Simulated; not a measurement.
# MnO: checking an input

We look at MnO: an experimental structure (space group Fm-3m), with 2 atoms per cell. The computed pressure is over 10 GPa in size, so the cell is far from the computed equilibrium volume. Source: COD entry 9006658, which need not be the ambient phase.

Computed with DFT, PBE, PAW, plane waves, scalar-relativistic.

```yaml
crystal:
  lattice:
    - [0.0, 2.22295, 2.22295]
    - [2.22295, 0.0, 2.22295]
    - [2.22295, 2.22295, 0.0]
  atoms:
    - { symbol: Mn, position: [0.0, 0.0, 0.0] }
    - { symbol: O, position: [0.5, 0.5, 0.5] }
hamiltonian:
  xc: pbe
  pseudopotentials: { kind: paw }
basis:
  ecutwfc: 420
kpoints:
  mp_grid: { grid: [8, 8, 8] }
scf:
  occupations: { method: fixed }
  lower_state_search: "off"
  max_iter: 70
output:
  forces: true
  stress: true
```

A semilocal functional without U tends to delocalise d and f electrons, and can give a metal where the real compound is an insulator. Spin is off, though the compound may be magnetic.

Command:
```sh
dft run input.yaml --threads 2 --pin off --max-ram 5120MiB --backend cpu --events-out ev --progress --plain --runs-dir out
```

Machine: 2 threads of Arm Neoverse V1, with other jobs on the host.

Problem. Does the program run this input?

Solution. No, it refuses it: inconsistent input (scf.occupations.method, magnetization): a σ = 0 step fill (method: fixed, or a smearing width below the step floor) cannot realise an odd electron count (21) without a locked total moment — the per-k integer fill puts the same N_el/2 bands in each spin channel; set magnetization.spin_polarized: true with magnetization.spin_locking.lock_magnetization: hard and an odd magnetization.initial_magnetization (the unpaired electron then fills one channel), or use a smearing method with a finite width, such as fermi_dirac

Problem. What has to change?

Solution. The setting at fault is “fixed occupations”: with Gaussian smearing of 0.05 eV and the automatic number of bands the same cell converges in 6 iterations, with no gap on the k-mesh. Changes that cure it: Fermi–Dirac smearing of 0.1 eV (6 iterations, free energy shifted by -59.8 meV/atom, zero-width estimate shifted by -5.1 meV/atom, pressure -32.8 GPa against -34.2).
